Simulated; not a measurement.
# CuO (Tenorite) (Cc): further runs

The runs below take CuO (Tenorite) through single point, equation of state, with LDA.

All numbers are computed with an electronic-structure code; they aren't measurements. Logs are shortened: lines on timing, memory, paths and dates and some standing lists are left out, and cuts for length are marked.

## (1) The structure

The structure is monoclinic, space group Cc (No. 9). Conventional cell: a = 4.689 Å, b = 3.427 Å, c = 5.132 Å, α = 90.00°, β = 99.65°, γ = 90.00°. Cu (site symmetry 1) has 4 O at 1.91 to 2.02 Å as nearest neighbours. O (site symmetry 1) is surrounded by 4 Cu at 1.91 to 2.02 Å.

## (2) Single point, LDA, 9.55 Å³/atom (volume scaled by 0.94)

Input file input.yaml:

```yaml
crystal:
  lattice:
    - [2.2967865698, -1.6784228387, 0.0]
    - [2.2967865698, 1.6784228387, 0.0]
    - [-0.8429870921, 0.0, 4.9561536082]
  atoms:
    - { symbol: Cu, position: [0.4968, 0.0032, 0.5] }
    - { symbol: Cu, position: [0.0032, 0.4968, 0.0] }
    - { symbol: O, position: [0.4056, 0.5714, 0.7537] }
    - { symbol: O, position: [0.5714, 0.4056, 0.2537] }
kpoints:
  mp_grid: { grid: [10, 10, 5] }
scf:
  occupations: { method: fermi_dirac, width: 0.05 }
hamiltonian:
  xc: lda
  pseudopotentials: { kind: all_electron, lapw: { basis_error: 0.002 } }
output:
  forces: true
  stress: true
  eigenvalues: true
```

Potentials or basis: all-electron LAPW, scalar-relativistic.

Command:

```console
$ dft run input.yaml --threads 2 --pin off --max-ram 8192MiB --backend cpu --events-out ev --progress --plain --runs-dir out
```

The program printed:

```text
Warning: RAYON_NUM_THREADS=2 ignored (pool sized by the plan → 2); use --threads N
LAPW: plane waves up to 10.813 Å⁻¹, error target 2.0e-3 eV per atom; small_component_spin mean_spin; O in spheres of 0.834 Å, 8 of its electrons in bands, Dirac shells []; Cu in spheres of 1.035 Å, 19 of its electrons in bands, Dirac shells [] (how accurate: hamiltonian.pseudopotentials.lapw.basis_error, Limitations)
Engine: dft, x86_64-unknown-linux-gnu
Pseudopotentials: kind: all_electron
Pseudopotential: Cu, LAPW, valence charge 19, lapw/all_electron/scalar/gaussian/Cu, Koelling and Harmon's equation, gaussian nucleus
Pseudopotential: O, LAPW, valence charge 8, lapw/all_electron/scalar/gaussian/O, Koelling and Harmon's equation, gaussian nucleus
Functional definition: SPW92
  exchange = slater_x
  correlation = pw_c
Crystal: 4 atoms, lattice volume = 38.212 Å³
Basis set: ecut = 445.4384353378208 eV, 817 PW (Γ), exchange–correlation at level 2
Bands: 33, of which v1, the nominal top of the filled ones, is band 27 counted from 1 (26 counted from 0)
Symmetry: 2 space group operations
Space group: Cc (ITA 9), of the structure as read, at distance tolerance 3.4e-5 Å
k-points: 141 of 500 (time reversal used)
Non-local potential: Cu, projectors of the file, none
Non-local potential: O, projectors of the file, none
Initial density: superposition of atomic densities (chi_scale 0.1, normalization cell, long waves kept (reshape's long-wave potential 0.00 eV rms))
Initial wavefunctions: plane waves of lowest kinetic energy (no species holds an atomic orbital)
Functional: x = slater, c = lda
iter 1 solved again at ethr=2.19e-2 eV; its pass at ethr=1.00e-1 eV (dr2=1.18e1 eV) is discarded
SCF iter   1: F=—  HF=-94005.512054 eV  |F-HF|=—  |Δ(HF+E_count)|=         —  Δρ=1.70e-1  dr2=1.19e1  ethr=2.19e-2  ⟨swp⟩=2.0  Hψ=30393  notcnv=0
preconditioner: auto → Kerker (q_TF=auto, 2.890 Å⁻¹)  [metal: Δε(μ)=0.002 eV  Ē_g=12.328 eV  σ=0.050 eV  W_gap=0.01  n_scr=20 (ndim 8)  ℏωp=35.0 eV  f_vac=0.000  D(μ)=3.62/eV (n_scr^D=42)]
SCF iter   2: F=—  HF=-94005.634392 eV  |F-HF|=—  |Δ(HF+E_count)|=   1.22e-1  Δρ=8.84e-2  dr2=2.37e0  ethr=2.19e-2  ⟨swp⟩=2.9  Hψ=14255  notcnv=0
SCF iter   3: F=—  HF=-93999.798051 eV  |F-HF|=—  |Δ(HF+E_count)|=    5.84e0  Δρ=3.57e-2  dr2=6.15e-1  ethr=4.39e-3  ⟨swp⟩=3.0  Hψ=15296  notcnv=0
SCF iter   4: F=—  HF=-93999.610233 eV  |F-HF|=—  |Δ(HF+E_count)|=         —  Δρ=1.61e-2  dr2=1.31e-1  ethr=1.14e-3  ⟨swp⟩=2.0  Hψ=14241  notcnv=0
the basis was enlarged: its passes take 336.4 KiB over the memory plan, 2 of 2 planned eigensolver slots
iter 5 solved again at ethr=8.89e-6 eV; its pass at ethr=2.42e-4 eV (dr2=4.80e-3 eV) is discarded
SCF iter   5: F=—  HF=-93999.574542 eV  |F-HF|=—  |Δ(HF+E_count)|=   3.57e-2  Δρ=4.34e-3  dr2=4.80e-3  ethr=8.89e-6  ⟨swp⟩=2.0  Hψ=23772  notcnv=0
SCF iter   6: F=—  HF=-93999.571232 eV  |F-HF|=—  |Δ(HF+E_count)|=   3.31e-3  Δρ=1.39e-3  dr2=4.53e-4  ethr=8.88e-6  ⟨swp⟩=2.0  Hψ=13479  notcnv=0
SCF iter   7: F=—  HF=-93999.571119 eV  |F-HF|=—  |Δ(HF+E_count)|=   1.13e-4  Δρ=4.27e-4  dr2=8.62e-5  ethr=8.40e-7  ⟨swp⟩=2.0  Hψ=13479  notcnv=0
SCF iter   8: F=—  HF=-93999.571097 eV  |F-HF|=—  |Δ(HF+E_count)|=   2.20e-5  Δρ=1.31e-4  dr2=6.67e-6  ethr=1.60e-7  ⟨swp⟩=2.0  Hψ=13481  notcnv=0
SCF iter   9: F=—  HF=-93999.571095 eV  |F-HF|=—  |Δ(HF+E_count)|=   2.62e-6  Δρ=5.00e-5  dr2=1.04e-6  ethr=1.23e-8  ⟨swp⟩=2.0  Hψ=13479  notcnv=0
SCF iter  10: F=-93999.571094 eV  HF=-93999.571094 eV  |F-HF|=4.68e-8  |Δ(HF+E_count)|=   3.47e-7  Δρ=1.03e-5  dr2=3.49e-8  ethr=1.93e-9  ⟨swp⟩=2.0  Hψ=13479  notcnv=0
SCF 1 converged in 10 iterations: F = -93999.571094 eV  dr2 = 3.49e-8
SCF converged after 10 iterations
Free energy (F): -93999.571094 eV
Harris-Foulkes:  -93999.571094 eV  (|F-HF|=4.68e-8)
Internal energy: -93999.552851 eV  (E = F + TS)
E sigma→0 (E₀):  -93999.561972 eV
Entropy (-TS):   -0.018244 eV (-4.561 meV/atom)
Fermi energy:    12.953042 eV
--- Per-component energies (eV) ---
  E_band       = -2783.595607
  E_kinetic    = 95495.290108
  E_xc         = -3978.266120
  E_electrostatic = -185516.576838  (all electrons and nuclei)
  E_smearing   = -0.018244  (= −TS)
  E_closure    = 0.000000  (closes the sum)
  E_atoms      = -93976.276714  (free atoms, spherical and without spin; not in F)
  Σ components = -93999.571094   (vs F -93999.571094, Δ=0.00e0)
  Basis errors (estimates in eV, not in F): energy 8.5e-4 per atom: plane waves 7.9e-4 (4.7e-4 summed), levels above the bands 1.4e-110, relativity 1.0e-8, radial functions 6.1e-5, core shells 2.3e-8; eigenvalues (radial functions only) 1.4e-5; not estimated: angular momenta, meshes, grids; target (lapw.basis_error) 2.0e-3; muffin-tin radii O 0.834 Å, Cu 1.035 Å
--- Forces (eV/Å), atoms counted from 1 ---
  atom   1  Cu    -0.71974081    -0.40491023     0.28100059
  atom   2  Cu    -0.71974081     0.40491023     0.28100059
  atom   3  O      0.71974346    -0.31314898    -0.28099627
  atom   4  O      0.71974346     0.31314898    -0.28099627
  max |Σ_I F_I| component: 8.64e-6 eV/Å
--- Stress (GPa, compression-positive) ---
        1.874874      -0.000000      -2.094530
       -0.000000       3.213056      -0.000000
       -2.094530      -0.000000       1.670599
  P = ⅓ Tr σ = 2.2528 GPa (22.528 kbar)
--- Band table (eV; the first three rows and the last of 141) ---
  k-point 0: bands = ["-489.9566", "-489.9566", "-98.9961", "-98.9951", "-56.9658", "-56.9654", "-56.9381", "-56.9253", "-56.5578", "-56.5571", "-7.3254", "-5.7538", "4.0791", "6.8721", "7.2595", "9.2107", "9.3291", "9.4066", "9.5663", "9.9247", "10.0090", "10.1821", "10.4058", "10.5368", "10.6224", "11.1876", "13.1830", "13.9307", "14.8659", "18.9397", "21.3340", "26.3293", "28.7836"]
  k-point 1: bands = ["-489.9566", "-489.9566", "-98.9960", "-98.9952", "-56.9657", "-56.9654", "-56.9369", "-56.9266", "-56.5577", "-56.5572", "-7.2018", "-5.9401", "4.4968", "6.9644", "7.2844", "8.5609", "8.9671", "9.0573", "9.6879", "9.8444", "10.2027", "10.2544", "10.4744", "10.6842", "10.9445", "11.0736", "13.1326", "13.7672", "15.3948", "18.4768", "22.0963", "26.3647", "28.2529"]
  k-point 2: bands = ["-489.9566", "-489.9566", "-98.9958", "-98.9955", "-56.9656", "-56.9655", "-56.9337", "-56.9298", "-56.5576", "-56.5573", "-6.8578", "-6.3816", "5.6019", "6.9837", "7.2038", "7.4969", "8.5244", "8.5671", "9.8554", "9.9443", "10.2972", "10.3551", "10.4435", "10.6777", "11.2131", "11.3458", "13.0845", "13.3731", "16.4862", "17.5737", "23.7579", "25.6654", "27.2387"]
  k-point 140: bands = ["-489.9566", "-489.9566", "-98.9937", "-98.9935", "-56.9847", "-56.9830", "-56.9313", "-56.9289", "-56.5692", "-56.5680", "-5.6743", "-5.5627", "5.4874", "6.0324", "6.7443", "6.8337", "7.2974", "7.7046", "9.8072", "10.1384", "10.5216", "10.5481", "11.0566", "11.0711", "11.5007", "11.6219", "12.2369", "12.9260", "17.3835", "18.6112", "21.7260", "22.5099", "25.8627"]
```

Run time: 41 s. Hardware: 2 threads of Intel Xeon 6975P-C (Granite Rapids), shared host; peak memory 0.74 GiB.

What came out:

```
Free energy            : -93999.5711 eV
Pressure               : 2.3 GPa
Largest force          : 0.872 eV/Å
Band gap on the k mesh : none (metal or under the smearing width)
```

Caveat: the run has no spin polarisation; semilocal functionals often make such compounds metallic where correlation or magnetic order opens a gap, which also shifts bond lengths.

## (3) Single point, LDA, 9.76 Å³/atom (volume scaled by 0.96)

Edit input.yaml of step 2 so:

```diff
@@ -2,5 +2,5 @@
   lattice:
-    - [2.2967865698, -1.6784228387, 0.0]
-    - [2.2967865698, 1.6784228387, 0.0]
-    - [-0.8429870921, 0.0, 4.9561536082]
+    - [2.312961656, -1.6902431073, 0.0]
+    - [2.312961656, 1.6902431073, 0.0]
+    - [-0.8489238166, 0.0, 4.9910572484]
   atoms:
```

Potentials or basis: all-electron LAPW, scalar-relativistic.

Command:

```console
$ dft run input.yaml --threads 2 --pin off --max-ram 8192MiB --backend cpu --events-out ev --progress --plain --runs-dir out
```

Run time: 41 s. Hardware: 2 threads of Intel Xeon 6975P-C (Granite Rapids), shared host; peak memory 0.73 GiB.

The run converged. Its results:

| Property | Result |
| --- | --- |
| Free energy | -93999.5712 eV |
| Pressure | -2.1 GPa |
| Largest force | 0.811 eV/Å |
| Band gap on the k mesh | none (metal or under the smearing width) |

Caveat: the run has no spin polarisation; semilocal functionals often make such compounds metallic where correlation or magnetic order opens a gap, which also shifts bond lengths.

## (4) Single point, LDA, 9.96 Å³/atom (volume scaled by 0.98)

Edit input.yaml of step 3 so:

```diff
@@ -2,5 +2,5 @@
   lattice:
-    - [2.312961656, -1.6902431073, 0.0]
-    - [2.312961656, 1.6902431073, 0.0]
-    - [-0.8489238166, 0.0, 4.9910572484]
+    - [2.3289136198, -1.7019003246, 0.0]
+    - [2.3289136198, 1.7019003246, 0.0]
+    - [-0.8547786486, 0.0, 5.0254794206]
   atoms:
```

Command:

```console
$ dft run input.yaml --threads 2 --pin off --max-ram 8192MiB --backend cpu --events-out ev --progress --plain --runs-dir out
```

Wall time 36 s (2 threads of Intel Xeon 6975P-C (Granite Rapids), shared host); peak memory 0.75 GiB.

Results (log left out):

```
Free energy            : -93999.5505 eV
Pressure               : -6.0 GPa
Largest force          : 0.797 eV/Å
Band gap on the k mesh : none (metal or under the smearing width)
```

Caveat: the run has no spin polarisation; semilocal functionals often make such compounds metallic where correlation or magnetic order opens a gap, which also shifts bond lengths.

## (5) Single point, LDA, 10.16 Å³/atom

Edit input.yaml of step 4 so:

```diff
@@ -2,5 +2,5 @@
   lattice:
-    - [2.3289136198, -1.7019003246, 0.0]
-    - [2.3289136198, 1.7019003246, 0.0]
-    - [-0.8547786486, 0.0, 5.0254794206]
+    - [2.34465, -1.7134, 0.0]
+    - [2.34465, 1.7134, 0.0]
+    - [-0.8605543552, 0.0, 5.0594363927]
   atoms:
```

Command:

```console
$ dft run input.yaml --threads 2 --pin off --max-ram 8192MiB --backend cpu --events-out ev --progress --plain --runs-dir out
```

Wall time 38 s (2 threads of Intel Xeon 6975P-C (Granite Rapids), shared host); peak memory 0.75 GiB.

The run converged. Its results:

* Free energy: -93999.5112 eV
* Pressure: -9.4 GPa
* Largest force: 0.792 eV/Å
* Band gap on the k mesh: none (metal or under the smearing width)

Caveat: the run has no spin polarisation; semilocal functionals often make such compounds metallic where correlation or magnetic order opens a gap, which also shifts bond lengths.

## (6) Single point, LDA, 10.37 Å³/atom (volume scaled by 1.02)

Edit input.yaml of step 5 so:

```diff
@@ -2,5 +2,5 @@
   lattice:
-    - [2.34465, -1.7134, 0.0]
-    - [2.34465, 1.7134, 0.0]
-    - [-0.8605543552, 0.0, 5.0594363927]
+    - [2.360177936, -1.7247473506, 0.0]
+    - [2.360177936, 1.7247473506, 0.0]
+    - [-0.8662535568, 0.0, 5.0929435705]
   atoms:
```

Potentials or basis: all-electron LAPW, scalar-relativistic.

Command:

```console
$ dft run input.yaml --threads 2 --pin off --max-ram 8192MiB --backend cpu --events-out ev --progress --plain --runs-dir out
```

Wall time 39 s (2 threads of Intel Xeon 6975P-C (Granite Rapids), shared host); peak memory 0.75 GiB.

Results (log left out):

* Free energy: -93999.4555 eV
* Pressure: -12.5 GPa
* Largest force: 0.793 eV/Å
* Band gap on the k mesh: none (metal or under the smearing width)

Caveat: the run has no spin polarisation; semilocal functionals often make such compounds metallic where correlation or magnetic order opens a gap, which also shifts bond lengths.

## (7) Single point, LDA, 10.57 Å³/atom (volume scaled by 1.04)

Edit input.yaml of step 6 so:

```diff
@@ -2,5 +2,5 @@
   lattice:
-    - [2.360177936, -1.7247473506, 0.0]
-    - [2.360177936, 1.7247473506, 0.0]
-    - [-0.8662535568, 0.0, 5.0929435705]
+    - [2.3755041962, -1.7359473225, 0.0]
+    - [2.3755041962, 1.7359473225, 0.0]
+    - [-0.8718787375, 0.0, 5.1260155593]
   atoms:
```

Command:

```console
$ dft run input.yaml --threads 2 --pin off --max-ram 8192MiB --backend cpu --events-out ev --progress --plain --runs-dir out
```

Run time: 42 s. Hardware: 2 threads of Intel Xeon 6975P-C (Granite Rapids), shared host; peak memory 0.74 GiB.

Results (log left out):

* Free energy: -93999.3852 eV
* Pressure: -15.2 GPa
* Largest force: 0.799 eV/Å
* Band gap on the k mesh: none (metal or under the smearing width)

Caveat: the run has no spin polarisation; semilocal functionals often make such compounds metallic where correlation or magnetic order opens a gap, which also shifts bond lengths.

## (8) Single point, LDA, 10.77 Å³/atom (volume scaled by 1.06)

Edit input.yaml of step 7 so:

```diff
@@ -2,5 +2,5 @@
   lattice:
-    - [2.3755041962, -1.7359473225, 0.0]
-    - [2.3755041962, 1.7359473225, 0.0]
-    - [-0.8718787375, 0.0, 5.1260155593]
+    - [2.3906352041, -1.7470046099, 0.0]
+    - [2.3906352041, 1.7470046099, 0.0]
+    - [-0.877432255, 0.0, 5.1586662202]
   atoms:
```

Command:

```console
$ dft run input.yaml --threads 2 --pin off --max-ram 8192MiB --backend cpu --events-out ev --progress --plain --runs-dir out
```

It took 43 s on 2 threads of Intel Xeon 6975P-C (Granite Rapids), shared host; peak memory 0.74 GiB.

Results (log left out):

| Property | Result |
| --- | --- |
| Free energy | -93999.3019 eV |
| Pressure | -17.6 GPa |
| Largest force | 0.809 eV/Å |
| Band gap on the k mesh | none (metal or under the smearing width) |

Caveat: the run has no spin polarisation; semilocal functionals often make such compounds metallic where correlation or magnetic order opens a gap, which also shifts bond lengths.

## (9) Equation of state, LDA

Potentials or basis: all-electron LAPW, scalar-relativistic.

No new run: the results of the series are fitted here.

What came out:

- Equilibrium volume: 9.65 Å³/atom
- Bulk modulus at fixed shape and positions: 207 GPa
- Pressure derivative of the bulk modulus: 4.7

Energy against volume, from the lowest point:
| volume (Å³/atom) | energy (meV/atom) |
| --- | --- |
| 9.553 | 0.03 |
| 9.756 | 0.00 |
| 9.959 | 5.19 |
| 10.163 | 15.01 |
| 10.366 | 28.94 |
| 10.569 | 46.52 |
| 10.772 | 67.32 |

Caveat: the cell was scaled at fixed shape and fractional positions, which overstates the stiffness of a crystal with free parameters, most of all of layers and chains; the run has no spin polarisation.
